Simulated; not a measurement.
## LaRhGe3

Level of theory: DFT, PBE with spin–orbit coupling, two-component spinors; plane waves to 420 eV with PAW datasets, Γ-centred 10×10×10 mesh, 0.05 eV Gaussian smearing. The datasets are the program's generated set soft_2.

```
Ge La Rh
1.0
    -2.23192    2.23192    5.07468
     2.23192   -2.23192    5.07468
     2.23192    2.23192   -5.07468
Ge La Rh
3 1 1
Cartesian
  2.2319 0.0000 3.4665
  0.0000 2.2319 3.4665
  0.0000 0.0000 0.0037
  0.0000 0.0000 5.8808
  0.0000 0.0000 2.4248
```

The chain of runs began from a structure of the Materials Project database, expanded in volume; all values here are this work's own. Such entries can be computed or ordered models and not known phases.

The run above is the reference. The same cell was run again with other input settings; several of them aren't fit for production, so the rows show the settings' effect and aren't properties of the material.

| keys changed | outcome | ΔE (meV/atom) | P (GPa) | gap on the mesh (eV) | cell moment (μB) | largest force component (eV/Å) | SCF iterations | rough core-seconds | new warnings |
| --- | --- | --- | --- | --- | --- | --- | --- | --- | --- |
| none (reference) | converged | 0.0 | 0.0 | metal | 0.00 (no moment typed) | 0.004 | – | – | – |
| accuracy: "high" | converged | 0.0 | 0.0 | metal | 0.00 (no moment typed) | 0.004 | 16 | 500 | – |
| scf.initial_density.chi_scale: 0.1; scf.n_extra_bands: 32 | converged | 0.0 | 0.0 | metal | 0.00 (no moment typed) | 0.004 | 12 | 300 | – |

ΔE is the energy with the smearing extrapolated to zero. It is left out where the change alters the Hamiltonian or the spin treatment. The varied runs start from atomic densities (corrected by the program's trained start where that serves), with the default search for lower states unless a row changes it.

What happens with these changes: kpoints.mp_grid.grid: [10, 10, 10] → [5, 5, 5]; basis.ecutrho_ratio: 4 → 6?

outcome converged, ΔE (meV/atom) 0.6, P (GPa) 0.0, gap on the mesh (eV) metal, cell moment (μB) 0.00 (no moment typed), largest force component (eV/Å) 0.032, SCF iterations 12, rough core-seconds 70.

What happens with these changes: kpoints.mp_grid.shift: [0.5, 0.5, 0.5]?

outcome converged, ΔE (meV/atom) 0.0, P (GPa) 0.0, gap on the mesh (eV) metal, cell moment (μB) 0.00 (no moment typed), largest force component (eV/Å) 0.007, SCF iterations 12, rough core-seconds 400.

2 further runs (cut off, refused for memory, with changed atoms or starts, or in doubt) are left out.

Hardware used for the timed runs behind this: 4 threads of Intel Xeon Platinum 8259CL (Skylake/Cascade Lake). The hosts were shared, and the program was a development build.
